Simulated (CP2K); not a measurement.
The system is ZrO2.

```
CELL_PARAMETERS angstrom
6.92781 0.00000 0.00000
5.78137 3.81711 0.00000
-1.98861 -0.59727 6.74435
ATOMIC_POSITIONS crystal
Zr 0.89898 0.89898 0.78825
Zr 0.80723 0.80723 0.21205
Zr 0.19277 0.19277 0.78795
Zr 0.10102 0.10102 0.21175
O 0.94100 0.94100 0.12189
O 0.35592 0.35592 0.79075
O 0.87017 0.87017 0.49545
O 0.73976 0.73976 0.85403
O 0.26024 0.26024 0.14597
O 0.12983 0.12983 0.50455
O 0.64408 0.64408 0.20925
O 0.05900 0.05900 0.87811
```

The cell comes from a database or a generator and needn't be the stable form of this composition.

Base run:

| Item | Value |
| --- | --- |
| Program | CP2K 2026.2 |
| Functional | PBE |
| Potentials or basis | GTH_POTENTIALS Zr GTH-PBE-q12, O GTH-PBE-q6; DZVP-MOLOPT-SR-GTH basis |
| Density cutoff | 8163 eV |
| k mesh | 6 × 6 × 3 |
| Occupations | fermi-dirac, width 0.05 eV |
| Spin | no spin polarisation |
| Hubbard terms | Zr d U = 2.0 eV |

Its results: band gap on the k mesh 4.78 eV, indirect (least direct gap 5.01 eV); largest force 0.092 eV/Å.

Task: The run is repeated on the same cell with these changes: hubbard terms from Zr d U = 2.0 eV to Zr d U = 8.0 eV. What comes out?

Result: Band gap on the k mesh 5.30 eV, indirect (least direct gap 5.51 eV); largest force 0.338 eV/Å.

Caveats: this program's U acts on Mulliken populations of all basis functions of the shell, so it isn't the U of plane-wave codes; energies scatter by some meV and the pressure isn't listed; an odd mesh through Γ misses points on the zone boundary, where band edges often lie; the basis of atomic orbitals isn't converged, which shifts pressures, moduli and gaps.

Run times: of two timed runs behind this (PBE+U single point; inputs of 12 atoms), the shorter took 4.3 min of wall time and the longer 4.5 min, on one thread of Arm Neoverse V2. Launch command: `OMP_NUM_THREADS=1 cp2k.psmp -i zro2_scf.inp -o zro2_scf.out`. The hosts were shared with other jobs, which can slow a run.
